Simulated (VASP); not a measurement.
# SiO2 (P3_121) in VASP: further runs

One crystal, SiO2, is run at these levels: PBEsol, LDA; tasks: relaxation of cell and atoms.

Everything below comes from runs of VASP 6.6.1. Logs are shortened: lines on timing, memory, paths and dates and some standing lists are left out, and cuts for length are marked.

**1. The crystal as given**

It takes space group P3_121 (No. 152, trigonal). The conventional cell has a = 5.010 Å, b = 5.010 Å, c = 5.470 Å, α = 90.00°, β = 90.00°, γ = 120.00°. Si (site symmetry 2) is surrounded by 4 O at 1.54 to 1.69 Å. Around O (site symmetry 1) lie 2 Si at 1.54 to 1.69 Å.

**2. Relaxation of cell and atoms, PBEsol**

Input file INCAR:

```
ALGO     = Normal         # electronic algorithm
EDIFF    = 1E-7           # SCF threshold, eV
EDIFFG   = -0.005         # ionic threshold
ENCUT    = 600            # plane-wave cutoff, eV
GGA      = PS             # functional
IBRION   = 2              # ionic algorithm
ISIF     = 3              # what is computed and relaxed
ISMEAR   = 0              # smearing method
LASPH    = T              # aspherical terms in the spheres
LCHARG   = F              # write CHGCAR
LREAL    = F              # projectors in reciprocal space
LWAVE    = F              # write WAVECAR
NELM     = 80             # most SCF steps
NSW      = 90             # ionic steps
PREC     = Accurate       # precision mode
SIGMA    = 0.02           # smearing width, eV
```

Input file KPOINTS:

```
k-points
0
Gamma
  6 6 4
```

Input file POSCAR:

```
SiO2
1.0
    5.0100000000      0.0000000000      0.0000000000
   -2.5050000000      4.3387872700      0.0000000000
    0.0000000000      0.0000000000      5.4700000000
Si O
3 6
Direct
    0.4666000000      0.0000000000      0.3333333300
    0.0000000000      0.4666000000      0.6666666700
    0.5334000000      0.5334000000      0.0000000000
    0.4275000000      0.1874000000      0.1287000000
    0.8126000000      0.2401000000      0.4620333300
    0.7599000000      0.5725000000      0.7953666700
    0.1874000000      0.4275000000      0.8713000000
    0.2401000000      0.8126000000      0.5379666700
    0.5725000000      0.7599000000      0.2046333300
```

Potentials or basis: VASP PAW PBE potentials, release 64 (Si, O).

Launch:

```
$ cat potpaw_PBE.64/Si/POTCAR potpaw_PBE.64/O/POTCAR > POTCAR
$ mpirun -np 1 vasp_std > vasp.out
```

OUTCAR:

```text
EDIFF = 1E-7
   EDIFFG = -0.005
   ENCUT = 600
   GGA = PS
   IBRION = 2
   ISIF = 3
   ISMEAR = 0
   LASPH = T
   LREAL = F
   NELM = 80
   NSW = 90
   PREC = Accurate

 ion  position               nearest neighbor table
   1  0.467  0.000  0.333-   4 1.54   8 1.54   9 1.69   5 1.69   3 3.11   3 3.11   2 3.11   2 3.11

   2  0.000  0.467  0.667-   7 1.54   5 1.54   8 1.69   6 1.69   3 3.11   3 3.11   1 3.11   1 3.11

   3  0.533  0.533  0.000-   9 1.54   6 1.54   4 1.69   7 1.69   1 3.11   1 3.11   2 3.11   2 3.11

   4  0.428  0.187  0.129-   1 1.54   3 1.69
   5  0.813  0.240  0.462-   2 1.54   1 1.69
   6  0.760  0.572  0.795-   3 1.54   2 1.69
   7  0.187  0.428  0.871-   2 1.54   3 1.69
   8  0.240  0.813  0.538-   1 1.54   2 1.69
   9  0.572  0.760  0.205-   3 1.54   1 1.69

  LATTYP: Found a hexagonal cell.
 ALAT       =     5.0100000000
 C/A-ratio  =     1.0918163673

  Lattice vectors:

 A1 = (   5.0100000000,   0.0000000000,   0.0000000000)
 A2 = (  -2.5050000000,   4.3387872700,   0.0000000000)
 A3 = (   0.0000000000,   0.0000000000,   5.4700000000)

Analysis of symmetry for initial positions (statically):
=====================================================================
 Subroutine PRICEL returns:
 Original cell was already a primitive cell.

 Routine SETGRP: Setting up the symmetry group for a
 hexagonal supercell.

 Subroutine GETGRP returns: Found  6 space group operations
 (whereof  2 operations were pure point group operations)
 out of a pool of 24 trial point group operations.

The static configuration has the point symmetry C_2 .
 The point group associated with its full space group is D_3 .

Analysis of symmetry for dynamics (positions and initial velocities):
=====================================================================
 Subroutine PRICEL returns:
 Original cell was already a primitive cell.

 Routine SETGRP: Setting up the symmetry group for a
 hexagonal supercell.

 Subroutine GETGRP returns: Found  6 space group operations
 (whereof  2 operations were pure point group operations)
 out of a pool of 24 trial point group operations.

The dynamic configuration has the point symmetry C_2 .
 The point group associated with its full space group is D_3 .

 Subroutine INISYM returns: Found  6 space group operations
 (whereof  2 operations are pure point group operations),
 and found     1 'primitive' translations

----------------------------------------------------------------------------------------

                                     Primitive cell

  volume of cell :     118.9032

[... 121 lines left out ...]
     AMIX_MAG =   1.60;   BMIX_MAG =  1.00
  volume/ion in A,a.u.               =      13.21        89.16
  Fermi-wavevector in a.u.,A,eV,Ry     =   1.209922  2.286421 19.917728  1.463912
  Thomas-Fermi vector in A             =   2.345485
   LORBIT       =      0    0 simple, 1 ext, 2 COOP (PROOUT), +10 PAW based schemes
   GGA     = PS    functional components
   LHFCALC =     F    Hartree Fock is set to
   AEXX    =    0.0000 exact exchange contribution
   IVDW    =     0    specifies the selected vdW correction
   LEPSILON=     F    determine dielectric tensor
   LRPA    =     F    only Hartree local field effects (RPA)
 conjugate gradient relaxation of ions
 non-spin polarized calculation
 Gauss-broadening in eV      SIGMA  =   0.02
  energy-cutoff  :      600.00
  volume of cell :      118.90
 maximum number of plane-waves:      3984
   NGX = 21   NGY = 21   NGZ = 21

--------------------------------------- Ionic step        1  -------------------------------------------

 number of electron      48.0000015 magnetization

 Free energy of the ion-electron system (eV)
  ---------------------------------------------------
  ext. energy  EPLUGINS =         0.00000000
  ---------------------------------------------------
  free energy    TOTEN  =       -72.28709513 eV

  energy without entropy =      -72.28709513  energy(sigma->0) =      -72.28709513

------------------------ aborting loop because EDIFF is reached ----------------------------------------

  FORCE on cell =-STRESS in cart. coord.  units (eV):
  Direction    XX          YY          ZZ          XY          YZ          ZX
  --------------------------------------------------------------------------------------
  -------------------------------------------------------------------------------------
  Total        3.1486681      3.1486681     11.1209086      0.0000000      0.0000000      0.0000000
  in kB       42.4271699     42.4271698    149.8502404      0.0000000      0.0000000      0.0000000
  external PRESSURE =      78.2348600 kB  Pullay stress =       0.0000000 kB
[... 110 lines left out ...]
  FREE ENERGIE OF THE ION-ELECTRON SYSTEM (eV)
  ---------------------------------------------------
  free  energy   TOTEN  =       -73.1660591292 eV

  energy  without entropy=      -73.1660591292  energy(sigma->0) =      -73.16605913

 E-fermi :   0.9247     XC(G=0):  -9.2473

 val. band max:        0.7496011090   @ k =   0.3333   0.3333   0.0000
 cond. band min:       6.4612112027   @ k =   0.0000   0.0000   0.0000
 fundamental gap:      5.7116100937
 Fermi energy:         0.9247151365

 k-point     1 :       0.0000    0.0000    0.0000
  band No.  band energies     occupation
      1     -18.5123      2.00000
      2     -17.0255      2.00000
      3     -17.0255      2.00000
      4     -16.3817      2.00000
      5     -16.3343      2.00000
      6     -16.3343      2.00000
[... 757 lines left out ...]
     28      10.5522      0.00000
     29      10.6944      0.00000

[... ionic steps 4 to 45 ...]

--------------------------------------- Ionic step       46  -------------------------------------------

 number of electron      48.0000002 magnetization

------------------------ aborting loop because EDIFF is reached ----------------------------------------
[... 81 lines left out ...]
--------------------------------------- Ionic step       48  -------------------------------------------

 number of electron      48.0000002 magnetization

 Free energy of the ion-electron system (eV)
  ---------------------------------------------------
  ext. energy  EPLUGINS =         0.00000000
  ---------------------------------------------------
  free energy    TOTEN  =       -74.03863685 eV

  energy without entropy =      -74.03863685  energy(sigma->0) =      -74.03863685

 E-fermi :   1.0520     XC(G=0):  -9.3541

 val. band max:        0.8758000422   @ k =   0.3333   0.3333   0.0000
 cond. band min:       6.5934525718   @ k =   0.0000   0.0000   0.0000
 fundamental gap:      5.7176525297
 Fermi energy:         1.0519910361

 k-point     1 :       0.0000    0.0000    0.0000
  band No.  band energies     occupation
      1     -18.3896      2.00000
      2     -16.8788      2.00000
      3     -16.8788      2.00000
      4     -16.2367      2.00000
      5     -16.2148      2.00000
      6     -16.2148      2.00000
[... 793 lines left out ...]
  FREE ENERGIE OF THE ION-ELECTRON SYSTEM (eV)
  ---------------------------------------------------
  free  energy   TOTEN  =       -74.0386368457 eV

  energy  without entropy=      -74.0386368457  energy(sigma->0) =      -74.03863685

 reached required accuracy - stopping structural energy minimisation
```

Wall time 33 min (1 thread of Intel Xeon 6975P-C (Granite Rapids), shared host); peak memory 0.31 GiB.

Results:

- Free energy: -74.0386 eV
- Relaxed volume: 12.80 Å³/atom
- Relaxed cell: a = 4.945 Å, b = 4.945 Å, c = 5.440 Å, α = 90.00°, β = 90.00°, γ = 120.00°
- Space group after relaxing (to 0.05 Å): P3_121 (No. 152)
- Energy gained by relaxing: 194.6 meV/atom
- Ionic steps: 48
- Pressure after relaxing: 0.0 GPa
- Largest force after relaxing: 0.004 eV/Å
- Band gap on the k mesh: 5.72 eV, indirect (least direct gap 6.03 eV)

Forces on the atoms (eV/Å):
```
Si  -0.001  0.000  0.000
Si   0.001 -0.001  0.000
Si   0.001  0.001  0.000
O   -0.003  0.002  0.000
O    0.000 -0.004  0.000
O    0.003  0.002  0.000
O    0.003 -0.002  0.000
O   -0.003 -0.002  0.000
O    0.000  0.004  0.000
```

The path:
| step | energy change (eV) | largest force (eV/Å) | pressure (GPa) | volume (Å³) |
| --- | --- | --- | --- | --- |
| 1 | 0.0000 | 5.2577 | 7.82 | 118.90 |
| 3 | -0.8790 | 1.7044 | 0.46 | 122.00 |
| 5 | -1.4369 | 0.9166 | -1.72 | 123.99 |
| 7 | -1.5737 | 1.2098 | 6.13 | 119.20 |
| 9 | -1.6958 | 0.4501 | 1.22 | 121.84 |
| 11 | -1.7101 | 0.1098 | 0.01 | 122.41 |
| 13 | -1.7135 | 0.1262 | 0.30 | 121.65 |
| 15 | -1.7148 | 0.0511 | 0.29 | 121.61 |
| 17 | -1.7155 | 0.0683 | 0.39 | 121.43 |
| 19 | -1.7168 | 0.0802 | -0.25 | 121.30 |
| 21 | -1.7178 | 0.0768 | -0.06 | 121.29 |
| 23 | -1.7195 | 0.3017 | -0.02 | 120.83 |
| 25 | -1.7199 | 0.2442 | -0.02 | 120.93 |
| 27 | -1.7213 | 0.2297 | -0.02 | 120.83 |
| 29 | -1.7263 | 0.1709 | -0.04 | 120.41 |
| 31 | -1.7350 | 0.1458 | -0.60 | 118.72 |
| 33 | -1.7404 | 0.2855 | 0.23 | 117.27 |
| 35 | -1.7476 | 0.1052 | 0.44 | 116.27 |
| 37 | -1.7498 | 0.1065 | 0.60 | 115.35 |
| 39 | -1.7512 | 0.0223 | -0.08 | 115.29 |
| 41 | -1.7513 | 0.0211 | -0.03 | 115.27 |
| 43 | -1.7515 | 0.0340 | 0.13 | 115.11 |
| 45 | -1.7515 | 0.0055 | 0.05 | 115.16 |
| 47 | -1.7515 | 0.0063 | 0.04 | 115.17 |
| 48 | -1.7515 | 0.0036 | 0.01 | 115.18 |

Final structure:
```
CELL_PARAMETERS angstrom
4.94479 0.00000 0.00000
-2.47240 4.28232 0.00000
0.00000 0.00000 5.43951
ATOMIC_POSITIONS crystal
Si 0.53075 0.00000 0.33333
Si 0.00000 0.53075 0.66667
Si 0.46925 0.46925 0.00000
O 0.41256 0.14393 0.11779
O 0.85607 0.26863 0.45113
O 0.73137 0.58744 0.78446
O 0.14393 0.41256 0.88221
O 0.26863 0.85607 0.54887
O 0.58744 0.73137 0.21554
```

Levels at points of the mesh, in eV from the valence-band top:
| k point | band 20 | band 21 | band 22 | band 23 | band 24 | band 25 | band 26 | band 27 | band 28 | band 29 |
| --- | --- | --- | --- | --- | --- | --- | --- | --- | --- | --- |
| (0.00, 0.00, 0.00) | -1.00 | -1.00 | -0.71 | -0.31 | -0.31 | 5.72 | 9.04 | 9.04 | 9.51 | 9.51 |
| (0.50, 0.00, 0.00) | -1.09 | -1.02 | -0.76 | -0.27 | -0.04 | 7.95 | 8.72 | 9.39 | 9.42 | 10.28 |
| (0.00, 0.00, 0.50) | -1.50 | -1.21 | -0.23 | -0.23 | -0.09 | 7.67 | 7.67 | 8.81 | 9.45 | 9.45 |
| (0.50, 0.00, 0.50) | -1.12 | -0.87 | -0.84 | -0.59 | -0.18 | 8.53 | 9.06 | 9.40 | 9.58 | 9.97 |

Caveat: the PAW data sets were made with another functional, which shifts forces and pressure a little.

(Continued in part 2 of 2.)
